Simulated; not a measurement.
Born–Oppenheimer molecular dynamics of a 20-atom CdPSe3 cell at 26.42 Å³/atom, computed with an electronic-structure code: Langevin thermostat at 300 K, 200 steps of 3.0 fs, friction 0.03 1/fs. The run is short and the cell small, so it isn't an equilibrium average.

```yaml
crystal:
  lattice:
    - [7.860404, 0.092889, -0.010648]
    - [0.092889, 8.014867, 0.012719]
    - [-0.010648, 0.012719, 8.388568]
  atoms:
    - { symbol: Cd, position: [0.3744178933, 0.0564920363, 0.7542451931] }
    - { symbol: Cd, position: [0.5420859993, 0.552683536, 0.7457220436] }
    - { symbol: Cd, position: [0.0250039932, 0.1947457461, 0.8701805] }
    - { symbol: Cd, position: [0.0481994677, 0.7360497508, 0.8933366736] }
    - { symbol: P, position: [0.0526670318, 0.0134919186, 0.1357862289] }
    - { symbol: P, position: [0.1847837188, 0.9062082024, 0.3562013909] }
    - { symbol: P, position: [0.0059783987, 0.546023698, 0.562277951] }
    - { symbol: P, position: [0.4867758944, 0.3038007445, 0.2875294942] }
    - { symbol: Se, position: [0.4528574731, 0.0314747857, 0.3794635442] }
    - { symbol: Se, position: [0.3007448872, 0.2907540278, 0.0939157457] }
    - { symbol: Se, position: [0.2465952902, 0.6709089633, 0.1764906233] }
    - { symbol: Se, position: [0.7709124435, 0.7102203987, 0.546719134] }
    - { symbol: Se, position: [0.7435518196, 0.9746882551, 0.8034029096] }
    - { symbol: Se, position: [0.2102780838, 0.7389009608, 0.6023148996] }
    - { symbol: Se, position: [0.8418053877, 0.4620181681, 0.9022072496] }
    - { symbol: Se, position: [0.8452648388, 0.1112287877, 0.4773166226] }
    - { symbol: Se, position: [0.9086563198, 0.558075108, 0.3197023125] }
    - { symbol: Se, position: [0.276619953, 0.3608609725, 0.7151081085] }
    - { symbol: Se, position: [0.4665887015, 0.8059947091, 0.9691944423] }
    - { symbol: Se, position: [0.7809868443, 0.9969836901, 0.1796827624] }
  symmetry: { detect: false }
basis:
  ecutwfc: 420
kpoints:
  mp_grid: { grid: [1, 1, 1], shift: [0.25, 0.25, 0.25] }
hamiltonian:
  xc: pbesol
scf:
  occupations: { method: fermi_dirac, width: 0.05 }
  lower_state_search: "off"
  convergence: { dr2_threshold: 1.0e-06 }
output:
  forces: true
  stress: true
md:
  timestep: 3.0
  n_steps: 200
  ensemble: nvt_langevin
  friction: 0.03
  temperature: 300.0
  initial_velocities: maxwell_boltzmann
  seed: 26917
```

```bash
dft run input.yaml --threads 2 --pin off --max-ram 5120MiB --backend cpu --events-out ev --progress --plain --runs-dir out
```

The calculation used DFT PBEsol, scalar-relativistic, plane waves, PAW.

6 frames, positions in Å (not wrapped into the cell) and forces in eV/Å:

```xyz
20
Lattice="7.860 0.093 -0.011 0.093 8.015 0.013 -0.011 0.013 8.389" Properties=species:S:1:pos:R:3:forces:R:3 pbc="T T T" time_fs=0.0 temperature_K=285 free_energy_over_first_frame_eV=0.000
Cd    2.940    0.497    6.324    0.610   -0.400    0.130
Cd    4.304    4.490    6.257    0.260   -0.020    0.490
Cd    0.205    1.574    7.302   -0.300   -0.080   -0.290
Cd    0.438    5.915    7.503   -0.440   -0.050    0.410
P     0.414    0.115    1.139    0.560    0.120   -1.110
P     1.533    7.285    2.998   -0.620    0.750   -1.130
P     0.092    4.384    4.724   -0.030   -1.040    1.350
P     3.851    2.484    2.411   -0.870   -0.860   -0.180
Se    3.559    0.299    3.179    0.040   -0.530    0.600
Se    2.390    2.359    0.788    0.460    0.700    0.520
Se    1.999    5.402    1.486    0.310    0.270   -0.530
Se    6.120    5.771    4.587   -0.840    0.850   -0.310
Se    5.927    7.891    6.744    0.330   -0.150    0.050
Se    1.715    5.949    5.060    1.110   -0.150    1.080
Se    6.650    3.793    7.565   -0.090    0.560    0.140
Se    6.649    0.976    3.996   -0.560   -0.550   -0.230
Se    7.191    4.561    2.679   -0.570    0.250   -1.560
Se    2.200    2.927    6.000    0.430    0.040   -0.170
Se    3.732    6.516    8.135    0.000   -0.140   -0.010
Se    6.230    8.066    1.512    0.220    0.410    0.750
20
Lattice="7.860 0.093 -0.011 0.093 8.015 0.013 -0.011 0.013 8.389" Properties=species:S:1:pos:R:3:forces:R:3 pbc="T T T" time_fs=120.0 temperature_K=439 free_energy_over_first_frame_eV=-1.491
Cd    3.205    0.514    6.422    0.390   -0.370    0.070
Cd    4.392    4.483    6.354   -0.090   -0.350    0.040
Cd    0.127    1.618    7.212   -0.040    0.490   -0.390
Cd    0.334    5.916    7.582   -0.660   -0.040    0.150
P     0.554    0.065    0.953   -0.410    0.490   -0.360
P     1.652    7.396    2.778   -1.910   -1.360   -0.360
P    -0.020    4.442    4.815    0.090   -0.610    0.640
P     3.494    2.247    2.745   -0.230    0.320   -0.350
Se    3.550    0.024    3.310    1.060    0.540   -0.070
Se    2.299    2.410    0.886    0.560   -0.250    0.950
Se    2.173    5.532    1.280    0.220    0.240    0.180
Se    5.980    5.765    4.388   -0.220    0.420    0.140
Se    6.159    7.957    6.768   -0.130   -0.650    0.090
Se    1.682    5.884    5.318    0.260    0.270   -0.060
Se    6.610    3.835    7.725   -0.070    0.400    0.150
Se    6.383    0.955    3.885    0.130    0.160    0.440
Se    7.109    4.532    2.658   -0.130    0.010   -0.910
Se    2.239    2.784    5.874    0.370   -0.160   -0.020
Se    3.909    6.491    8.063    0.040    0.230    0.560
Se    6.347    8.296    1.719    0.780    0.220   -0.900
20
Lattice="7.860 0.093 -0.011 0.093 8.015 0.013 -0.011 0.013 8.389" Properties=species:S:1:pos:R:3:forces:R:3 pbc="T T T" time_fs=240.0 temperature_K=380 free_energy_over_first_frame_eV=-2.129
Cd    3.109    0.233    6.499    0.000    0.110   -0.290
Cd    4.516    4.347    6.254   -0.200    0.090    0.120
Cd    0.158    1.653    6.933   -0.430    0.010   -0.480
Cd    0.143    5.976    7.619    0.060   -0.400   -0.050
P     0.477    0.467    0.903    0.970   -0.160    0.010
P     1.213    7.182    2.610    0.000    0.480    0.350
P     0.086    4.236    4.775   -0.560    0.110    0.000
P     3.394    2.159    2.964   -0.130    0.450   -0.300
Se    3.202   -0.004    3.280    0.190   -0.510    0.140
Se    2.287    2.477    1.042   -0.190   -0.370    0.650
Se    2.176    5.584    1.281   -0.330   -0.340   -0.670
Se    6.143    5.799    4.423    0.440   -0.640   -0.260
Se    6.032    7.759    6.718    0.640    0.010   -0.280
Se    1.732    5.782    5.355   -0.090   -0.010   -0.050
Se    6.617    3.725    7.753   -0.110    0.420    0.230
Se    6.251    0.656    4.130    0.070    0.190   -0.620
Se    7.198    4.372    2.571   -0.080    0.420    0.450
Se    2.396    2.603    5.944    0.360    0.110   -0.150
Se    3.991    6.503    8.191   -0.040   -0.290    0.370
Se    6.360    8.701    1.462   -0.570    0.310    0.840
20
Lattice="7.860 0.093 -0.011 0.093 8.015 0.013 -0.011 0.013 8.389" Properties=species:S:1:pos:R:3:forces:R:3 pbc="T T T" time_fs=360.0 temperature_K=275 free_energy_over_first_frame_eV=-2.228
Cd    3.112    0.149    6.320    0.240   -0.580    0.190
Cd    4.601    4.339    6.231   -0.370    0.120    0.240
Cd    0.105    1.695    6.660   -0.690    0.110   -0.170
Cd    0.016    6.041    7.542    0.030   -0.570    0.170
P     0.796    0.603    0.797   -1.070   -0.500    0.100
P     1.112    7.260    2.474    0.380   -0.540    0.510
P    -0.188    4.405    4.847    1.060   -0.490    1.170
P     3.318    2.120    3.159    0.060   -0.580    0.470
Se    3.137   -0.125    3.184    0.700    0.050    0.260
Se    2.120    2.339    1.298    0.030    1.270   -0.240
Se    1.936    5.518    1.135    0.180    0.260   -0.090
Se    5.968    5.844    4.281   -0.120    0.040    0.010
Se    6.138    7.849    6.670   -0.090    0.070    0.030
Se    1.716    5.723    5.518   -0.370    0.220   -0.390
Se    6.617    3.736    7.754   -0.110   -0.020    0.420
Se    6.285    0.585    3.877    0.300    0.940   -0.340
Se    7.246    4.345    2.707   -0.170   -0.120   -1.290
Se    2.450    2.591    5.963    0.280   -0.030   -0.360
Se    3.920    6.384    8.299   -0.360    0.250   -0.280
Se    6.544    8.875    1.490    0.090    0.100   -0.410
20
Lattice="7.860 0.093 -0.011 0.093 8.015 0.013 -0.011 0.013 8.389" Properties=species:S:1:pos:R:3:forces:R:3 pbc="T T T" time_fs=480.0 temperature_K=265 free_energy_over_first_frame_eV=-2.748
Cd    3.300    0.038    6.467    0.120    0.280   -0.430
Cd    4.321    4.295    6.170    0.650    0.340    0.350
Cd   -0.049    1.746    6.529   -0.410    0.360   -0.040
Cd    0.034    5.901    7.645   -0.140   -0.060   -0.050
P     0.638    0.308    0.887   -0.050    0.550    0.210
P     1.217    7.246    2.779    0.300   -0.040   -0.240
P     0.049    4.230    4.865   -1.050   -0.310   -0.080
P     3.190    2.098    3.395    0.680    0.510   -0.020
Se    3.368   -0.091    3.133   -0.190   -0.370    0.020
Se    2.009    2.560    1.552   -0.960   -0.710    0.080
Se    1.998    5.479    1.290   -0.410    0.410   -0.020
Se    6.055    5.648    4.251    0.430   -0.740    0.000
Se    6.245    7.859    6.528   -0.200   -0.340    0.320
Se    1.665    5.660    5.435    0.400    0.660    0.010
Se    6.614    3.706    7.912   -0.600    0.200   -0.150
Se    6.338    0.674    3.846    0.180   -0.130   -0.410
Se    7.373    4.070    2.653    0.120    0.550   -0.050
Se    2.405    2.412    5.772    0.040   -0.700    0.090
Se    3.779    6.370    8.334    0.710   -0.350    0.120
Se    6.459    8.867    1.380    0.390   -0.100    0.310
20
Lattice="7.860 0.093 -0.011 0.093 8.015 0.013 -0.011 0.013 8.389" Properties=species:S:1:pos:R:3:forces:R:3 pbc="T T T" time_fs=600.0 temperature_K=288 free_energy_over_first_frame_eV=-3.189
Cd    3.327    0.028    6.481    0.150    0.030   -0.510
Cd    4.244    4.320    6.334    0.410    0.280    0.010
Cd   -0.251    1.921    6.311   -0.320   -0.150   -0.260
Cd    0.006    5.893    7.803   -0.160   -0.110   -0.300
P     0.750    0.599    0.949    1.090    0.120    0.110
P     1.382    7.342    2.747    0.110   -0.390   -0.590
P     0.055    4.332    4.950   -0.460   -0.590   -0.920
P     3.466    2.130    3.546    0.020   -0.660   -1.020
Se    3.533   -0.187    3.158   -0.140    0.780   -0.030
Se    2.013    2.568    1.710   -0.310   -0.560    0.490
Se    1.958    5.559    1.172    0.390    0.780    0.260
Se    6.121    5.636    4.344   -0.260   -0.290   -0.120
Se    6.301    7.657    6.510    0.060    0.060    0.230
Se    1.675    5.752    5.371    0.550    0.350    0.360
Se    6.433    3.721    7.861   -0.200   -0.040    0.270
Se    6.575    0.712    3.882    0.130   -0.080    0.490
Se    7.468    4.183    2.651   -0.050    0.310    0.530
Se    2.559    2.249    5.687   -0.530    0.530    0.200
Se    3.992    6.391    8.171   -0.060   -0.720    1.040
Se    6.621    8.945    1.539   -0.420    0.360   -0.230
```

Over the second half the temperature averages 327 K and the pressure (kinetic part included, positive in compression) -0.4 GPa. Mean square displacements at the end: Cd 0.51 Å², P 0.52 Å², Se 0.32 Å² (from the start of this run, the atoms' common shift taken off).

One k point is coarse for so small a cell, so forces and above all the pressure are rough.

Time: 5 min on 2 threads of AMD EPYC 9R45 96-Core Processor (Zen 5), with other jobs on the host, peak memory 1 GiB.